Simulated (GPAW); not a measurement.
Pt:

```
CELL_PARAMETERS angstrom
2.76067 0.00000 0.00000
-1.38033 2.39081 0.00000
0.00000 0.00000 4.79213
ATOMIC_POSITIONS crystal
Pt 0.33333 0.66667 0.25000
Pt 0.66667 0.33333 0.75000
```

This isn't the form of Pt at room conditions, which is fcc.

| Property | Result |
| --- | --- |
| Program | GPAW 26.7.0 |
| Task | relaxation of cell and atoms |
| Functional | PBEsol |
| Dispersion | D3(BJ) |
| Potentials or basis | PAW data sets generated in the run's folder for this functional |
| Cutoff | 600 eV |
| Basis | pw |
| k mesh | 8 × 8 × 4 |
| Occupations | fermi-dirac, width 0.05 eV |
| Spin | no spin polarisation |

At the start: pressure -17.9 GPa; volume 15.81 Å³/atom.

Problem. How do energy, volume and symmetry change on relaxing?

Solution. Over 7 steps the energy falls by 70.7 meV/atom and the volume is 14.71 Å³/atom (-7.0 %); space group P6_3/mmc (No. 194, to 0.05 Å).

The path:
| step | energy change (eV) | largest force (eV/Å) | pressure (GPa) | volume (Å³) |
| --- | --- | --- | --- | --- |
| 1 | 0.0000 | 0.0000 | -17.87 | 31.63 |
| 2 | -0.1023 | 0.0000 | -9.26 | 30.46 |
| 3 | -0.1359 | 0.0000 | 1.60 | 29.29 |
| 4 | -0.1380 | 0.0000 | 0.37 | 29.40 |
| 5 | -0.1408 | 0.0000 | -0.68 | 29.48 |
| 6 | -0.1414 | 0.0000 | -0.38 | 29.44 |
| 7 | -0.1414 | 0.0000 | -0.07 | 29.41 |

Final structure:
```yaml
crystal:
  lattice:
    - [2.71851, 0.00000, 0.00000]
    - [-1.35926, 2.35430, 0.00000]
    - [0.00000, 0.00000, 4.59561]
  atoms:
    - { symbol: Pt, position: [0.33333, 0.66667, 0.25000] }
    - { symbol: Pt, position: [0.66667, 0.33333, 0.75000] }
```

Caveat: the real-space grid changes only in steps as the cell moves; pairwise dispersion overbinds metals, which lowers pressure and volume.

Cost: the PBEsol+D3(BJ) cell relaxation behind this (2 atoms in its input) needed 1.8 min (wall time) on one thread of Arm Neoverse V1. The host was shared with other jobs, which can slow a run.
